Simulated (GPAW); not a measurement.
Runs of GPAW 26.7.0 on LaTe. It takes space group Fm-3m (No. 225, cubic). The conventional cell has a = 6.436 Å, b = 6.436 Å, c = 6.436 Å, α = 90.00°, β = 90.00°, γ = 90.00°. Around La (site symmetry m-3m) lie 6 Te at 3.22 Å. Te (site symmetry m-3m) is surrounded by 6 La at 3.22 Å. 

| task | level | potentials or basis | spin | cell | k mesh | band path | band points | spin axis theta (degrees) | spin axis phi (degrees) | optimizer | pressure (GPa) |
| --- | --- | --- | --- | --- | --- | --- | --- | --- | --- | --- | --- |
| band structure | LDA | the program's PAW data sets (release 1.2.1) made for this functional, pw | off | as given | 7 × 7 × 7 | GXWKGLUWLK,UX | 80 | - | - | - | -2.6 |
| band structure | r2SCAN | GPAW PAW data sets (gpaw-data 1.2.1), pw | SOC, no magnetisation | as given | 5 × 5 × 5 | GXWKGLUWLK,UX | 60 | 0 | 0 | - | 1.6 |
| band structure | r2SCAN | GPAW PAW data sets (gpaw-data 1.2.1), pw | off | as given | 7 × 7 × 7 | GXWKGLUWLK,UX | 60 | - | - | - | (a) |
| relaxation of cell and atoms | LDA | the program's PAW data sets (release 1.2.1) made for this functional, pw | off | relaxed | 7 × 7 × 7 | - | - | - | - | BFGS | 0.0 |

Alike in all rows: cutoff (eV) 800; smearing fermi-dirac 0.05 eV.

**Question.** Fill in the values left out.

**Answer.** (a) 1.7.

Caveats: one-centre terms of the f shell are cut off; the PAW data sets were made with another functional, which shifts forces and pressure a little (some runs); spin-orbit coupling was added after a scalar SCF, so levels and gaps hold it while energy, forces, pressure and moments don't (some runs); the real-space grid changes only in steps as the cell moves (some runs).

Not every run made on this cell is shown here.

Wall time of the runs with 2 atoms in the input: LDA cell relaxation, 1.8 min; LDA band structure, 2.2 min; r2SCAN band structure (2 runs), 5.4 to 6.6 min each. They ran on one thread of Arm Neoverse V1. This isn't a like-for-like benchmark. The hosts were shared with other jobs.
